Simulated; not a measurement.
ZrS: the effect of functional

ZrS:

```
Zr S
1.0
     0.00000    2.62500    2.62500
     2.62500    0.00000    2.62500
     2.62500    2.62500    0.00000
Zr S
1 1
Direct
  0.00000 0.00000 0.00000
  0.50000 0.50000 0.50000
```

Alike in all runs:

| Property | Result |
| --- | --- |
| Program | unnamed code |
| Task | band structure |
| Potentials or basis | all-electron LAPW, scalar-relativistic |
| Basis error allowed | 0.001 eV/atom |
| k mesh | 9 × 9 × 9 |
| Occupations | fermi-dirac, width 0.05 eV |
| Spin | no spin polarisation |

```csv
functional,cutoff,pressure (GPa)
PBEsol,212 eV (chosen from the basis error),?
LDA,211 eV (chosen from the basis error),-9.1
r2SCAN,212 eV (chosen from the basis error),-2.0
```

Question: What does the run with functional PBEsol give?

Answer: Pressure -6.4 GPa.

Run times: 3 timed runs behind this (inputs of 2 atoms) needed 13 to 18 s of wall time each, on one thread of Arm Neoverse V1. The hosts were shared, and the program was a development build.
